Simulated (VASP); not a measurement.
## InAs: band structure with PBE

InAs:

```
In As
1.0
     4.31140    0.00000    0.00000
    -2.15570    3.73378    0.00000
     0.00000    0.00000    7.08879
In As
2 2
Direct
  0.33333 0.66667 0.00059
  0.66667 0.33333 0.50059
  0.33333 0.66667 0.37491
  0.66667 0.33333 0.87491
```

Measurements of this composition are mostly on another form, of space group No. 216.

```yaml
Program: VASP 6.6.1
Task: band structure
Functional: PBE
Potentials_or_basis: VASP PAW PBE potentials, release 64 (In, As)
Cutoff: 500 eV
k_mesh: 7 × 7 × 4
Occupations: fermi-dirac, width 0.05 eV
Spin: no spin polarisation
Further_INCAR_settings: ALGO = Normal; EDIFF = 1e-07; NBANDS = 16
```

| Quantity | Value |
| --- | --- |
| Band gap along the path | none (metal or under the smearing width) |

Levels at the corners of the path, in eV from the Fermi level:
```
point  band 5  band 6  band 7  band 8  band 9  band 10  band 11  band 12
    Γ   -1.03   -0.32   -0.12   -0.02   -0.02     0.69     3.76     3.76
    M   -3.38   -2.26   -1.92   -1.01    1.63     2.04     3.60     4.62
    M   -3.38   -2.26   -1.92   -1.01    1.63     2.04     3.60     4.62
    K   -3.71   -2.49   -2.49   -2.27    2.55     4.02     4.02     5.88
    K   -3.71   -2.49   -2.49   -2.27    2.55     4.02     4.02     5.88
    Γ   -1.03   -0.32   -0.12   -0.02   -0.02     0.69     3.76     3.76
    Γ   -1.03   -0.32   -0.12   -0.02   -0.02     0.69     3.76     3.76
    A   -0.58   -0.58   -0.58   -0.58    1.22     1.22     4.39     4.39
    A   -0.58   -0.58   -0.58   -0.58    1.22     1.22     4.39     4.39
    L   -1.82   -1.82   -1.73   -1.73    1.39     1.39     3.14     3.14
    L   -1.82   -1.82   -1.73   -1.73    1.39     1.39     3.14     3.14
    H   -3.12   -3.12   -1.45   -1.45    2.11     2.11     4.56     4.56
    H   -3.12   -3.12   -1.45   -1.45    2.11     2.11     4.56     4.56
    A   -0.58   -0.58   -0.58   -0.58    1.22     1.22     4.39     4.39
    L   -1.82   -1.82   -1.73   -1.73    1.39     1.39     3.14     3.14
    M   -3.38   -2.26   -1.92   -1.01    1.63     2.04     3.60     4.62
    K   -3.71   -2.49   -2.49   -2.27    2.55     4.02     4.02     5.88
    H   -3.12   -3.12   -1.45   -1.45    2.11     2.11     4.56     4.56
```

Run time: 85 s on 1 thread of Intel(R) Xeon(R) 6975P-C (Granite Rapids), on a shared host, peak memory 0.44 GiB.

Caveat: the log is that of the step along the path at fixed density, whose energy, stress, charges and moments have no meaning; spin-orbit coupling is left out, which moves the levels of the heavy elements; this crystal is a semiconductor, whose small gap the functional closes, so the metal is an error of the method.
